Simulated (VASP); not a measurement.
# NaTiO2: band structure with PBE

NaTiO2:

```
Ti Na O
1.0
     1.50659    0.86983    5.39905
    -1.50659    0.86983    5.39905
     0.00000   -1.73966    5.39905
Ti Na O
1 1 2
Cartesian
  0.0000 0.0000 8.0986
  0.0000 0.0000 0.0000
  0.0000 0.0000 3.8257
  0.0000 0.0000 12.3714
```

The cell comes from a database or a generator and needn't be the stable form of this composition.

- Program: VASP 6.6.1
- Task: band structure
- Functional: PBE
- Potentials or basis: VASP PAW PBE potentials, release 64 (Ti_sv_GW, Na_sv_GW, O_GW)
- Cutoff: 900 eV
- k mesh: 7 × 7 × 7
- Occupations: fermi-dirac, width 0.05 eV
- Spin: no spin polarisation
- Further INCAR settings: ALGO = Normal; EDIFF = 1e-06

```yaml
Pressure: 2.0 GPa
Largest_force: 0.156 eV/Å
Band_gap_along_the_path: none (metal or under the smearing width)
```

Forces in eV/Å, atoms in the order of the input:
```
Ti   0.000  0.000  0.000
Na   0.000  0.000  0.000
O    0.000  0.000  0.156
O    0.000  0.000 -0.156
```

Stress tensor (GPa, compression positive):
```
-0.04  0.00  0.00
 0.00 -0.04  0.00
 0.00  0.00  5.98
```

Levels at the corners of the path, in eV from the Fermi level:
```tsv
point	band 12	band 13	band 14	band 15	band 16	band 17	band 18	band 19	band 20
Γ	-5.89	-5.89	-4.20	-3.75	-3.75	0.18	0.18	0.81	2.06
L	-6.29	-5.84	-5.67	-4.94	-4.54	-0.45	1.43	1.49	3.14
L	-6.29	-5.84	-5.67	-4.94	-4.54	-0.45	1.43	1.49	3.22
B1	-6.64	-6.18	-5.49	-5.32	-4.96	0.55	0.91	1.11	3.16
B	-6.64	-6.18	-5.49	-5.32	-4.96	0.55	0.91	1.11	3.16
Z	-5.85	-5.85	-5.42	-3.82	-3.82	0.19	0.19	0.86	3.05
Z	-5.85	-5.85	-5.42	-3.82	-3.82	0.19	0.19	0.86	3.05
Γ	-5.89	-5.89	-4.20	-3.75	-3.75	0.18	0.18	0.81	2.06
Γ	-5.89	-5.89	-4.20	-3.75	-3.75	0.18	0.18	0.81	2.06
X	-6.55	-6.25	-5.44	-5.35	-4.99	0.58	0.99	1.03	3.16
Q	-6.55	-6.25	-5.44	-5.35	-4.99	0.58	0.99	1.03	3.15
F	-6.35	-5.66	-5.54	-4.69	-4.55	-0.71	1.43	1.51	3.31
F	-6.35	-5.66	-5.54	-4.69	-4.55	-0.71	1.43	1.51	3.34
P1	-6.38	-5.66	-5.57	-4.73	-4.54	-0.65	1.42	1.49	3.20
P1	-6.38	-5.66	-5.57	-4.73	-4.54	-0.65	1.42	1.49	3.24
Z	-5.85	-5.85	-5.42	-3.82	-3.82	0.19	0.19	0.86	3.05
L	-6.29	-5.84	-5.67	-4.94	-4.54	-0.45	1.43	1.49	3.24
P	-6.38	-5.66	-5.57	-4.73	-4.54	-0.65	1.42	1.49	3.23
```

Run time: 19 min on 1 thread of Intel(R) Xeon(R) Platinum 8375C CPU @ 2.90GHz (Ice Lake) (shared host), peak memory 0.52 GiB.

Caveat: an odd number of electrons without spin polarisation forces a metal; a magnetic or distorted state may lie lower; semilocal functionals often make such compounds metallic where correlation or magnetic order opens a gap, which also shifts bond lengths.
